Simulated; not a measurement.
# Density of states of NiTe2

```cif
data_structure
_symmetry_space_group_name_H-M 'P-3m1'
_symmetry_Int_Tables_number 164
_cell_length_a 3.8674
_cell_length_b 3.8674
_cell_length_c 5.3618
_cell_angle_alpha 90.000
_cell_angle_beta 90.000
_cell_angle_gamma 120.000
_cell_volume 69.45
loop_
_atom_site_label
_atom_site_type_symbol
_atom_site_symmetry_multiplicity
_atom_site_Wyckoff_symbol
_atom_site_fract_x
_atom_site_fract_y
_atom_site_fract_z
_atom_site_occupancy
Ni1 Ni 1 a 0.00000 0.00000 0.00000 1
Te1 Te 2 d 0.33333 0.66667 0.24192 1
```

The runs use the primitive cell with vectors (3.867, 0.000, 0.000), (-1.934, 3.349, 0.000), (0.000, 0.000, 5.362) Å, to which the k mesh refers.

It takes space group P-3m1 (No. 164, trigonal). Conventional cell: a = 3.867 Å, b = 3.867 Å, c = 5.362 Å, α = 90.00°, β = 90.00°, γ = 120.00°. Ni (site symmetry -3m) is surrounded by 6 Te at 2.58 Å. Around Te (site symmetry 3m) lie 3 Ni at 2.58 Å.

Structure from Materials Project entry mp-2578 (possibly hypothetical), not relaxed further.

Spin polarisation is left out, and whether a magnetic state lies lower isn't shown here.

Spin–orbit coupling is left out, though it moves levels of the heavy atoms by tenths of an eV or more.

Method: DFT, r2SCAN, all-electron LAPW, scalar-relativistic.

Numerical set-up: a Γ-centred 12×12×8 k mesh, Fermi–Dirac smearing of 0.03 eV, basis error target 1 meV/atom, no spin polarisation.

States per eV and cell, averaged over 0.4 eV, from -5.8 to 4.0 eV, with energies (bin centres) from the Fermi level; empty bins are left out. The partial columns, the largest 4 alone, are projections on Löwdin-orthogonalised atomic shells (those that the program's projection atoms carry: the occupied ones and, for some elements, an empty d or f shell; other empty shells have no column), summed over atoms of an element. Weights on diffuse s and p shells depend on that basis and aren't pure angular character.

```json
{"E (eV)": "-5.7", "total": "1.94", "Te 5p": "1.54", "Ni 3d": "0.16", "Ni 4s": "0.13", "Te 5s": "0.08"}
{"E (eV)": "-5.3", "total": "1.91", "Te 5p": "1.51", "Ni 3d": "0.22", "Ni 4s": "0.07", "Te 5s": "0.09"}
{"E (eV)": "-4.9", "total": "1.49", "Te 5p": "1.10", "Ni 3d": "0.22", "Ni 4s": "0.07", "Te 5s": "0.09"}
{"E (eV)": "-4.5", "total": "1.93", "Te 5p": "1.37", "Ni 3d": "0.36", "Ni 4s": "0.07", "Te 5s": "0.10"}
{"E (eV)": "-4.1", "total": "2.23", "Te 5p": "1.40", "Ni 3d": "0.65", "Ni 4s": "0.06", "Te 5s": "0.08"}
{"E (eV)": "-3.7", "total": "4.64", "Te 5p": "2.26", "Ni 3d": "2.22", "Ni 4s": "0.05", "Te 5s": "0.06"}
{"E (eV)": "-3.3", "total": "2.99", "Te 5p": "1.40", "Ni 3d": "1.46", "Ni 4s": "0.05", "Te 5s": "0.03"}
{"E (eV)": "-2.9", "total": "4.71", "Te 5p": "1.61", "Ni 3d": "2.94", "Ni 4s": "0.03", "Te 5s": "0.05"}
{"E (eV)": "-2.5", "total": "5.13", "Te 5p": "1.00", "Ni 3d": "3.99", "Ni 4s": "0.04", "Te 5s": "0.02"}
{"E (eV)": "-2.1", "total": "6.91", "Te 5p": "0.97", "Ni 3d": "5.70", "Ni 4s": "0.08", "Te 5s": "0.06"}
{"E (eV)": "-1.7", "total": "3.17", "Te 5p": "1.11", "Ni 3d": "1.92", "Ni 4s": "0.02", "Te 5s": "0.05"}
{"E (eV)": "-1.3", "total": "2.39", "Te 5p": "1.30", "Ni 3d": "0.94", "Ni 4s": "0.01", "Te 5s": "0.06"}
{"E (eV)": "-0.9", "total": "1.42", "Te 5p": "0.96", "Ni 3d": "0.37", "Ni 4s": "0.01", "Te 5s": "0.03"}
{"E (eV)": "-0.5", "total": "1.12", "Te 5p": "0.81", "Ni 3d": "0.24", "Ni 4s": "0.00", "Te 5s": "0.03"}
{"E (eV)": "-0.1", "total": "1.25", "Te 5p": "0.73", "Ni 3d": "0.42", "Ni 4s": "0.01", "Te 5s": "0.04"}
{"E (eV)": "0.3", "total": "1.83", "Te 5p": "1.11", "Ni 3d": "0.58", "Ni 4s": "0.02", "Te 5s": "0.06"}
{"E (eV)": "0.7", "total": "2.05", "Te 5p": "1.33", "Ni 3d": "0.60", "Ni 4s": "0.02", "Te 5s": "0.05"}
{"E (eV)": "1.1", "total": "2.19", "Te 5p": "1.52", "Ni 3d": "0.56", "Ni 4s": "0.02", "Te 5s": "0.03"}
{"E (eV)": "1.5", "total": "2.64", "Te 5p": "1.95", "Ni 3d": "0.58", "Ni 4s": "0.02", "Te 5s": "0.02"}
{"E (eV)": "1.9", "total": "1.06", "Te 5p": "0.84", "Ni 3d": "0.19", "Ni 4s": "0.00", "Te 5s": "0.01"}
{"E (eV)": "3.5", "total": "0.19", "Te 5p": "0.04", "Ni 3d": "0.01", "Ni 4s": "0.07", "Te 5s": "0.00"}
{"E (eV)": "3.9", "total": "0.86", "Te 5p": "0.17", "Ni 3d": "0.03", "Ni 4s": "0.32", "Te 5s": "0.02"}
```

Question: Where is the centre of the filled Ni 3d states between -14 eV and the top of the filled states?

Answer: -2.66 eV from the Fermi level.

Run time: the run behind this (3 atoms in its input) needed 2.7 min (wall time) on one thread of Arm Neoverse V1. Launch command: `dft run input.yaml --threads 1 --pin off --max-ram 4096MiB --backend cpu --events-out ev --progress --plain --runs-dir out`. The host was shared, and the program was a development build.
